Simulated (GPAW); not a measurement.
# NaTiO2 (R-3m) in GPAW: single point with PBE

Aim: the single point of NaTiO2 with PBE.

Program: GPAW 26.7.0. These are calculated values, not measurements. Logs are shortened: lines on timing, memory, paths and dates and some standing lists are left out, and cuts for length are marked. The log counts tension as positive stress, the text compression.

## 1. The structure

Symmetry: R-3m, No. 166, trigonal system. Conventional cell: a = 3.013 Å, b = 3.013 Å, c = 16.197 Å, α = 90.00°, β = 90.00°, γ = 120.00°. Ti (site symmetry -3m) has 6 O at 2.07 Å as nearest neighbours. Na (site symmetry -3m) is surrounded by 6 O at 2.35 Å. O (site symmetry 3m) has 3 Ti at 2.07 Å and 3 Na at 2.35 Å as nearest neighbours.

The cell comes from a database or a generator and needn't be the stable form of this composition.

## 2. Single point, PBE

Input file run.py:

```python
from ase.dft.bandgap import bandgap
from ase.io import read, write
from ase.units import GPa
from gpaw import GPAW, PW

atoms = read('NaTiO2.xyz')

calc = GPAW(mode=PW(650),
            xc='PBE',
            kpts={'size': (8, 8, 8), 'gamma': True},
            occupations={'name': 'fermi-dirac', 'width': 0.05},
            nbands=29,
            maxiter=120,
            txt='gpaw.txt')
atoms.calc = calc
energy = atoms.get_potential_energy()
forces = atoms.get_forces()
stress = atoms.get_stress()
calc.write('gs.gpw')
write('result.traj', atoms)
print(f'Energy: {energy:.6f} eV')
print('Forces (eV/A):')
print(forces.round(4))
print('Stress (GPa):', (stress / GPa).round(3))
print('Fermi level:', round(calc.get_fermi_level(), 4), 'eV')
print(f'Gap: {bandgap(calc)[0]:.4f} eV, direct: {bandgap(calc, direct=True)[0]:.4f} eV')
```

Input file NaTiO2.xyz:

```xyz
4
Lattice="1.5065914500 0.8698309792 5.3990454898 -1.5065914500 0.8698309792 5.3990454898 0.0000000000 -1.7396619584 5.3990454898" Properties=species:S:1:pos:R:3 pbc="T T T"
Ti     0.0000000000      0.0000000000      8.0985682347
Na     0.0000000000      0.0000000000      0.0000000000
O      0.0000000000      0.0000000000      3.8257051624
O      0.0000000000      0.0000000000     12.3714313070
```

Potentials or basis: GPAW PAW data sets (gpaw-data 1.2.1), pw.

Command:

```sh
$ OMP_NUM_THREADS=1 python run.py
```

gpaw.txt:

```text
__  _  _
 | _ |_)|_||  |
 |__||  | ||/\| - 26.7.0

Input parameters:
  mode=PW(ecut=650.0),
  kpts=MonkhorstPack(size=(8, 8, 8), gamma=True),
  maxiter=120,
  nbands=29,
  occupations=Occupations(name='fermi-dirac', width=0.05),
  xc=XC(name='PBE')

Diagonalizing LCAO Hamiltonian
Converting LCAO to pw mode

       O

       Ti

       O

       Na

Atoms  # Å, Bohr magnetons
|   | symbol |        x |        y |         z |    initial magnetic moments |
|---|--------|----------|----------|-----------|-----------------------------|
| 0 |     Ti | 0.000000 | 0.000000 |  8.098568 | ( 0.0000,  0.0000,  0.0000) |
| 1 |     Na | 0.000000 | 0.000000 |  0.000000 | ( 0.0000,  0.0000,  0.0000) |
| 2 |      O | 0.000000 | 0.000000 |  3.825705 | ( 0.0000,  0.0000,  0.0000) |
| 3 |      O | 0.000000 | 0.000000 | 12.371431 | ( 0.0000,  0.0000,  0.0000) |

Unit cell  # Å
| periodic |         x |         y |        z |  lengths |    angles |
|----------|-----------|-----------|----------|----------|-----------|
|      yes |  1.506591 |  0.869831 | 5.399045 | 5.672399 | 30.805261 |
|      yes | -1.506591 |  0.869831 | 5.399045 | 5.672399 | 30.805261 |
|      yes |  0.000000 | -1.739662 | 5.399045 | 5.672399 | 30.805261 |

Number of symmetries: 12
Symmetry operations  # r_c * U_cc + t_c -> r_c
|    | kind |            matrix            |
|----|------|------------------------------|
|  0 |  E   |  1, 0, 0,  0, 1, 0,  0, 0, 1 |
|  1 |  σ   |  1, 0, 0,  0, 0, 1,  0, 1, 0 |
|  2 |  σ   |  0, 1, 0,  1, 0, 0,  0, 0, 1 |
|  3 |  C3  |  0, 1, 0,  0, 0, 1,  1, 0, 0 |
|  4 |  C3  |  0, 0, 1,  1, 0, 0,  0, 1, 0 |
|  5 |  σ   |  0, 0, 1,  0, 1, 0,  1, 0, 0 |
|  6 |  C2  |  0, 0,-1,  0,-1, 0, -1, 0, 0 |
|  7 |  S6  |  0, 0,-1, -1, 0, 0,  0,-1, 0 |
|  8 |  S6  |  0,-1, 0,  0, 0,-1, -1, 0, 0 |
|  9 |  C2  |  0,-1, 0, -1, 0, 0,  0, 0,-1 |
| 10 |  C2  | -1, 0, 0,  0, 0,-1,  0,-1, 0 |
| 11 |  i   | -1, 0, 0,  0,-1, 0,  0, 0,-1 |

BZ-sampling:
  Number of BZ points: 512
  Number of IBZ points: 65

  Monkhorst-Pack size: [8, 8, 8]
  Monkhorst-Pack shift: [0.0625, 0.0625, 0.0625]

K-points  # in reciprocal-cell coordinates
|     |                                coordinates |     weight |
|-----|--------------------------------------------|------------|
|   0 | (  0.00000000,   0.00000000,   0.00000000) | 0.00195312 |
|   1 | (  0.12500000,   0.00000000,  -0.12500000) | 0.01171875 |
|   2 | (  0.12500000,   0.00000000,   0.00000000) | 0.01171875 |
|   3 | (  0.12500000,   0.12500000,  -0.12500000) | 0.01171875 |
|   4 | (  0.12500000,   0.12500000,   0.00000000) | 0.01171875 |
|   5 | (  0.12500000,   0.12500000,   0.12500000) | 0.00390625 |
|   6 | (  0.25000000,  -0.12500000,  -0.12500000) | 0.01171875 |
|   7 | (  0.25000000,   0.00000000,  -0.25000000) | 0.01171875 |
|   8 | (  0.25000000,   0.00000000,  -0.12500000) | 0.02343750 |
|   9 | (  0.25000000,   0.00000000,   0.00000000) | 0.01171875 |
| ... |                                            |            |
|  64 | (  0.50000000,   0.50000000,   0.50000000) | 0.00195312 |

Plane wave coefficients: 1637
Cutoff: 650.0 eV

Spin-components: 1 (collinear spins)
Bands:           29
Projectors:      21
Spin-degeneracy: 2
Datatype:        complex128

Parallelization:
  kpt:    1
  domain: 1
  band:   1

Density:
  Valence electrons: 31.0
  Components: 1
  Grid points: [35 35 35]
  Charge: 0.0  # |e|

Potential:
  Grid points: [35 35 35]

species:
  Ti:
    name:    Titanium
    Z:       22.0
    valence: 12
    core:    10
    charge:  0.0  # [|e|]
    compensation charges:
      type: gauss
      rc: 0.38  # [Å]
      lmax: 2
    cutoffs:
      filter: 2.23  # [Å]
      core: 1.02  # [Å]
    projectors
    | kind |    occ | energy [eV] | rcut [Å] |
    |------|--------|-------------|----------|
    |   3s |  2.000 |     -62.623 |    1.270 |
    |   4s |  2.000 |      -4.466 |    1.270 |
    |   3p |  6.000 |     -38.862 |    1.058 |
    |   4p |  0.000 |      -1.466 |    1.058 |
    |   3d |  2.000 |      -4.258 |    1.058 |
    |    d |        |      22.953 |    1.058 |

    Using partial waves for Ti as LCAO basis

  Na:
    name:    Sodium
    Z:       11.0
    valence: 7
    core:    4
    charge:  0.0  # [|e|]
    compensation charges:
      type: gauss
      rc: 0.37  # [Å]
      lmax: 2
    cutoffs:
      filter: 2.17  # [Å]
      core: 2.59  # [Å]
    projectors
    | kind |    occ | energy [eV] | rcut [Å] |
    |------|--------|-------------|----------|
    |   3s |  1.000 |      -2.744 |    1.201 |
    |   2p |  6.000 |     -28.672 |    1.217 |
    |   3p |  0.000 |      -0.743 |    1.217 |
    |    s |        |      24.468 |    1.201 |
    |    d |        |       0.000 |    1.238 |

    Using partial waves for Na as LCAO basis

  O:
    name:    Oxygen
    Z:       8.0
    valence: 6
    core:    2
    charge:  0.0  # [|e|]
    compensation charges:
      type: gauss
      rc: 0.21  # [Å]
      lmax: 2
    cutoffs:
      filter: 1.17  # [Å]
      core: 0.83  # [Å]
    projectors
    | kind |    occ | energy [eV] | rcut [Å] |
    |------|--------|-------------|----------|
    |   2s |  2.000 |     -23.961 |    0.688 |
    |   2p |  4.000 |      -9.029 |    0.598 |
    |    s |        |       3.251 |    0.688 |
    |    p |        |      18.182 |    0.598 |
    |    d |        |       0.000 |    0.619 |

    Using partial waves for O as LCAO basis

Reference energy: -31724.329382  # eV

eigensolver:
  PPCG
  Converge bands: occupied
  niter=2

density mixing:
  MSR1-Mixer
  Pratt-step length: 0.05
  Maximum mixing coefficient: 0.75
  Old densities: 10
  SVD Regularization: 0.005
  Good broyden scale: 1.0
  Trust region scale: 1.0
  Backstep threshold: 4.0
  History deletion threshold: 6.0
  Fourier metric: weight=20.0, sigma=0.015

occupation numbers:
  Fermi-Dirac:
    width: 0.0500  # eV

poisson solver:
  ecut: 5200.0  # eV

xc functional:
  name: PBE with 2 nearest neighbor stencil

convergence criteria:
- Maximum [total energy] change in last 3 cyles: 0.0005 eV / valence electron
- Maximum integral of absolute [dens]ity change: 0.0001 electrons / valence electron
- Maximum integral of absolute [eigenst]ate change: 4e-08 eV^2 / valence electron
maximum number of iterations: 120

SCF iterations
|iter     | |      energy | eigst |  dens |
|---------|-|-------------|-------|-------|
|iter:   1| |  -31.242824 | -0.04 |       |
|iter:   2| |  -30.210611 | -2.24 | -0.94 |
|iter:   3| |  -28.130313 | -1.26 | -1.01 |
|iter:   4| |  -28.074956 | -2.62 | -1.53 |
|iter:   5| |  -28.070300 | -3.09 | -1.74 |
|iter:   6| |  -28.070738c| -3.70 | -2.11 |
|iter:   7| |  -28.070845c| -5.11 | -3.02 |
|iter:   8| |  -28.070866c| -6.31 | -3.54 |
|iter:   9| |  -28.070864c| -7.63c| -4.16c|

Converged in 9 steps
Energy contributions relative to reference atoms: (reference = -31724.329382)

Energy contributions:
  Kinetic:          32.846895
  Coulomb:         -33.941990
  Zero:              0.390622
  External:          0.000000
  Xc:              -27.357247
  Entropy:          -0.018289
  Spinorbit:         0.000000
  ----------------------------
  Free energy:     -28.080009
  Extrapolated:    -28.070864

dipole moment: (0.000000, -0.000000, -15.071327)  # |e|*Ang

Fermi level: 7.962
Eigenvalues  # (at kpt = [0.000, 0.000, 0.000])
| band index |      eig [eV] | occ [0-2] |
|------------|---------------|-----------|
|          0 |       -50.388 |     2.000 |
|        ... |               |           |
|          7 |       -12.555 |     2.000 |
|          8 |       -11.262 |     2.000 |
|          9 |         0.276 |     2.000 |
|         10 |         2.061 |     2.000 |
|         11 |         2.061 |     2.000 |
|         12 |         3.750 |     2.000 |
[... 8 lines left out ...]
|         21 |        13.961 |     0.000 |
|         22 |        15.992 |     0.000 |
|        ... |               |           |
|         28 |        24.361 |     0.000 |

No gap
No difference between direct/indirect transitions

Forces  # eV/Ang
|        x |        y |        z |
|----------|----------|----------|
|  0.00000 |  0.00000 |  0.00000 |  # Ti   0
|  0.00000 | -0.00000 |  0.00000 |  # Na   1
| -0.00000 | -0.00000 |  0.26328 |  # O    2
|  0.00000 |  0.00000 | -0.26328 |  # O    3

Stress tensor  # eV/Ang^3
|         x |         y |         z |
|-----------|-----------|-----------|
|  0.011750 |  0.000000 | -0.000000 |
|  0.000000 |  0.011750 | -0.000000 |
| -0.000000 | -0.000000 | -0.027379 |

# Writing to gs.gpw (mode='')
```

Run time: 2.2 min. Hardware: 1 thread of Arm Neoverse V2, shared host; peak memory 0.3 GiB.

Results:

| Property | Result |
| --- | --- |
| Free energy | -28.0800 eV |
| Pressure | 0.2 GPa |
| Largest force | 0.263 eV/Å |
| Band gap on the k mesh | none (metal or under the smearing width) |

Forces on the atoms (eV/Å):
```
Ti   0.000  0.000  0.000
Na   0.000  0.000  0.000
O    0.000  0.000  0.263
O    0.000  0.000 -0.263
```

Caveat: the cutoff is short for stress and forces, so pressures can be off by a GPa or more; an odd number of electrons without spin polarisation forces a metal; a magnetic or distorted state may lie lower; semilocal functionals often make such compounds metallic where correlation or magnetic order opens a gap, which also shifts bond lengths; the program warned that so skewed a cell can give wrong results.
